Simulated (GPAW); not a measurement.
# CaSi2 (P-3m1) in GPAW: equation of state

How stiff is CaSi2 in PBE, and what volume does it want? The cell is scaled to several volumes.

All numbers are computed with GPAW 26.7.0; they aren't measurements. Logs are shortened: lines on timing, memory, paths and dates and some standing lists are left out, and cuts for length are marked. The log counts tension as positive stress, the text compression.

## (1) The structure

Symmetry: P-3m1, No. 164, trigonal system. The conventional cell has a = 3.850 Å, b = 3.850 Å, c = 5.200 Å, α = 90.00°, β = 90.00°, γ = 120.00°. Around Ca (site symmetry -3m) lie 6 Si at 3.04 Å. Si (site symmetry 3m) has 3 Si at 2.45 Å as nearest neighbours.

Measurements of this composition are mostly on another form, of space group No. 166.

## (2) Equation of state, PBE

The input, run.py:

```python
from ase.eos import EquationOfState
from ase.io import Trajectory, read
from ase.units import GPa
from gpaw import GPAW, PW

atoms = read('POSCAR')

traj = Trajectory('eos.traj', 'w')
volumes, energies = [], []
for x in [0.94, 0.96, 0.98, 1.0, 1.02, 1.04, 1.06]:
    a = atoms.copy()
    a.set_cell(atoms.cell * x**(1 / 3), scale_atoms=True)
    calc = GPAW(mode=PW(600),
                xc='PBE',
                kpts={'size': (8, 8, 5), 'gamma': True},
                occupations={'name': 'fermi-dirac', 'width': 0.05},
                nbands=19,
                convergence={'density': 1e-05, 'energy': 1e-05},
                maxiter=150,
                txt=f'eos-{x:.2f}.txt')
    a.calc = calc
    energies.append(a.get_potential_energy(force_consistent=True))
    volumes.append(a.get_volume())
    p = -a.get_stress()[:3].mean() / GPa
    calc.write(f'eos-{x:.2f}.gpw')
    traj.write(a)
    print(f'{x:.2f} {volumes[-1]:10.4f} A^3 {energies[-1]:14.6f} eV {p:9.3f} GPa', flush=True)

v0, e0, B = EquationOfState(volumes, energies, eos='birchmurnaghan').fit()
print(f'V0 = {v0:.4f} A^3, E0 = {e0:.6f} eV, B0 = {B / GPa:.2f} GPa')
```

The input, POSCAR:

```
CaSi2
1.0
    3.8500000000      0.0000000000      0.0000000000
   -1.9250000000      3.3341978046      0.0000000000
    0.0000000000      0.0000000000      5.2000000000
Ca Si
1 2
Direct
    0.0000000000      0.0000000000      0.0000000000
    0.6666666667      0.3333333333      0.6000000000
    0.3333333333      0.6666666667      0.4000000000
```

Potentials or basis: GPAW PAW data sets (gpaw-data 1.2.1), pw.

On the command line:

```console
OMP_NUM_THREADS=1 python run.py
```

Log:

```text
__  _  _
 | _ |_)|_||  |
 |__||  | ||/\| - 26.7.0

Input parameters:
  mode=PW(ecut=600.0),
  convergence={'density': 1e-05, 'energy': 1e-05},
  kpts=MonkhorstPack(size=(8, 8, 5), gamma=True),
  maxiter=150,
  nbands=19,
  occupations=Occupations(name='fermi-dirac', width=0.05),
  xc=XC(name='PBE')

Diagonalizing LCAO Hamiltonian
Converting LCAO to pw mode

        Si  Si

       Ca

Atoms  # Å, Bohr magnetons
|   | symbol |         x |        y |        z |    initial magnetic moments |
|---|--------|-----------|----------|----------|-----------------------------|
| 0 |     Ca |  0.000000 | 0.000000 | 0.000000 | ( 0.0000,  0.0000,  0.0000) |
| 1 |     Si |  1.885703 | 1.088711 | 3.056309 | ( 0.0000,  0.0000,  0.0000) |
| 2 |     Si | -0.000000 | 2.177423 | 2.037539 | ( 0.0000,  0.0000,  0.0000) |

Unit cell  # Å
| periodic |         x |        y |        z |  lengths |     angles |
|----------|-----------|----------|----------|----------|------------|
|      yes |  3.771407 | 0.000000 | 0.000000 | 3.771407 |  90.000000 |
|      yes | -1.885703 | 3.266134 | 0.000000 | 3.771407 |  90.000000 |
|      yes |  0.000000 | 0.000000 | 5.093848 | 5.093848 | 120.000000 |

Number of symmetries: 12
Symmetry operations  # r_c * U_cc + t_c -> r_c
|    | kind |            matrix            |
|----|------|------------------------------|
|  0 |  σ   |  1, 1, 0,  0,-1, 0,  0, 0, 1 |
|  1 |  S6  |  1, 1, 0, -1, 0, 0,  0, 0,-1 |
|  2 |  E   |  1, 0, 0,  0, 1, 0,  0, 0, 1 |
|  3 |  C2  |  1, 0, 0, -1,-1, 0,  0, 0,-1 |
|  4 |  C2  |  0, 1, 0,  1, 0, 0,  0, 0,-1 |
|  5 |  C3  |  0, 1, 0, -1,-1, 0,  0, 0, 1 |
|  6 |  S6  |  0,-1, 0,  1, 1, 0,  0, 0,-1 |
|  7 |  σ   |  0,-1, 0, -1, 0, 0,  0, 0, 1 |
|  8 |  σ   | -1, 0, 0,  1, 1, 0,  0, 0, 1 |
|  9 |  i   | -1, 0, 0,  0,-1, 0,  0, 0,-1 |
| 10 |  C3  | -1,-1, 0,  1, 0, 0,  0, 0, 1 |
| 11 |  C2  | -1,-1, 0,  0, 1, 0,  0, 0,-1 |

BZ-sampling:
  Number of BZ points: 320
  Number of IBZ points: 40

  Monkhorst-Pack size: [8, 8, 5]
  Monkhorst-Pack shift: [0.0625, 0.0625, 0.0]

K-points  # in reciprocal-cell coordinates
|     |                                coordinates |     weight |
|-----|--------------------------------------------|------------|
|   0 | (  0.00000000,   0.00000000,   0.00000000) | 0.00312500 |
|   1 | (  0.00000000,   0.00000000,   0.20000000) | 0.00625000 |
|   2 | (  0.00000000,   0.00000000,   0.40000000) | 0.00625000 |
|   3 | (  0.12500000,   0.00000000,  -0.40000000) | 0.01875000 |
|   4 | (  0.12500000,   0.00000000,  -0.20000000) | 0.01875000 |
|   5 | (  0.12500000,   0.00000000,   0.00000000) | 0.01875000 |
|   6 | (  0.12500000,   0.00000000,   0.20000000) | 0.01875000 |
|   7 | (  0.12500000,   0.00000000,   0.40000000) | 0.01875000 |
|   8 | (  0.25000000,  -0.12500000,   0.00000000) | 0.01875000 |
|   9 | (  0.25000000,  -0.12500000,   0.20000000) | 0.03750000 |
| ... |                                            |            |
|  39 | (  0.50000000,   0.50000000,   0.40000000) | 0.01875000 |

Plane wave coefficients: 2119
Cutoff: 600.0 eV

Spin-components: 1 (collinear spins)
Bands:           19
Projectors:      15
Spin-degeneracy: 2
Datatype:        complex128

Density:
  Valence electrons: 18.0
  Components: 1
  Grid points: [24 24 30]
  Charge: 0.0  # |e|

Potential:
  Grid points: [24 24 30]

species:
  Ca:
    name:    Calcium
    Z:       20.0
    valence: 10
    core:    10
    charge:  0.0  # [|e|]
    compensation charges:
      type: gauss
      rc: 0.37  # [Å]
      lmax: 2
    cutoffs:
      filter: 2.10  # [Å]
      core: 1.17  # [Å]
    projectors
    | kind |    occ | energy [eV] | rcut [Å] |
    |------|--------|-------------|----------|
    |   3s |  2.000 |     -47.086 |    1.175 |
    |   4s |  2.000 |      -3.766 |    1.175 |
    |   3p |  6.000 |     -28.008 |    1.154 |
    |    p |        |      -0.797 |    1.154 |
    |    d |        |       0.000 |    0.937 |

    Using partial waves for Ca as LCAO basis

  Si:
    name:    Silicon
    Z:       14.0
    valence: 4
    core:    10
    charge:  0.0  # [|e|]
    compensation charges:
      type: gauss
      rc: 0.33  # [Å]
      lmax: 2
    cutoffs:
      filter: 1.86  # [Å]
      core: 2.06  # [Å]
    projectors
    | kind |    occ | energy [eV] | rcut [Å] |
    |------|--------|-------------|----------|
    |   3s |  2.000 |     -10.812 |    1.058 |
    |   3p |  2.000 |      -4.081 |    1.058 |
    |    s |        |      16.399 |    1.058 |
    |    p |        |      23.130 |    1.058 |
    |    d |        |       0.000 |    1.058 |

    Using partial waves for Si as LCAO basis

Reference energy: -34283.557733  # eV

eigensolver:
  PPCG
  Converge bands: occupied
  niter=2

density mixing:
  MSR1-Mixer
  Pratt-step length: 0.05
  Maximum mixing coefficient: 0.75
  Old densities: 10
  SVD Regularization: 0.005
  Good broyden scale: 1.0
  Trust region scale: 1.0
  Backstep threshold: 4.0
  History deletion threshold: 6.0
  Fourier metric: weight=20.0, sigma=0.015

occupation numbers:
  Fermi-Dirac:
    width: 0.0500  # eV

poisson solver:
  ecut: 4800.0  # eV

xc functional:
  name: PBE with 2 nearest neighbor stencil

convergence criteria:
- Maximum integral of absolute [dens]ity change: 1e-05 electrons / valence electron
- Maximum [total energy] change in last 3 cyles: 1e-05 eV / valence electron
- Maximum integral of absolute [eigenst]ate change: 4e-08 eV^2 / valence electron
maximum number of iterations: 150

SCF iterations
|iter     | |      energy | eigst |  dens |
|---------|-|-------------|-------|-------|
|iter:   1| |  -13.740123 | +0.18 |       |
|iter:   2| |  -13.823113 | -1.29 | -1.11 |
|iter:   3| |  -13.836909 | -3.01 | -1.16 |
|iter:   4| |  -13.807412 | -2.84 | -1.37 |
|iter:   5| |  -13.803906 | -3.97 | -2.03 |
|iter:   6| |  -13.803598 | -4.70 | -2.46 |
|iter:   7| |  -13.803598 | -5.80 | -3.04 |
|iter:   8| |  -13.803599c| -7.27 | -3.78 |
|iter:   9| |  -13.803599c| -8.18c| -4.26 |
|iter:  10| |  -13.803599c| -8.92c| -5.14c|

Converged in 10 steps
Energy contributions relative to reference atoms: (reference = -34283.557733)

Energy contributions:
  Kinetic:          18.591779
  Coulomb:         -12.891985
  Zero:             -0.589868
  External:          0.000000
  Xc:              -18.911578
  Entropy:          -0.003894
  Spinorbit:         0.000000
  ----------------------------
  Free energy:     -13.805546
  Extrapolated:    -13.803599

dipole moment: (-6.224413, -10.780999, -16.813997)  # |e|*Ang

Fermi level: 6.795
Eigenvalues  # (at kpt = [0.000, 0.000, 0.000])
| band index |      eig [eV] | occ [0-2] |
|------------|---------------|-----------|
|          0 |       -34.639 |     2.000 |
|          1 |       -15.794 |     2.000 |
|          2 |       -15.610 |     2.000 |
|          3 |       -15.610 |     2.000 |
|          4 |        -4.995 |     2.000 |
|          5 |         2.026 |     2.000 |
[... 9 lines left out ...]
|         15 |        10.089 |     0.000 |
|         16 |        10.089 |     0.000 |
|        ... |               |           |
|         18 |        14.093 |     0.000 |

No gap
No difference between direct/indirect transitions

Stress tensor  # eV/Ang^3
|         x |         y |        z |
|-----------|-----------|----------|
| -0.032486 | -0.000000 | 0.000000 |
| -0.000000 | -0.032486 | 0.000000 |
|  0.000000 |  0.000000 | 0.004656 |

# Writing to eos-0.94.gpw (mode='')
```

Wall time 2.9 min (1 thread of Arm Neoverse V2, shared host); peak memory 0.31 GiB.

Results:

| Property | Result |
| --- | --- |
| Equilibrium volume | 21.91 Å³/atom |
| Bulk modulus at fixed shape and positions | 64 GPa |
| Pressure derivative of the bulk modulus | 4.2 |

Energy against volume, from the lowest point:
```
volume (Å³/atom)  energy (meV/atom)
          20.915               9.59
          21.360               2.75
          21.805               0.00
          22.250               0.92
          22.695               5.17
          23.140              12.39
          23.585              22.28
```

Caveat: the cell was scaled at fixed shape and fractional positions, which overstates the stiffness of a crystal with free parameters, most of all of layers and chains.
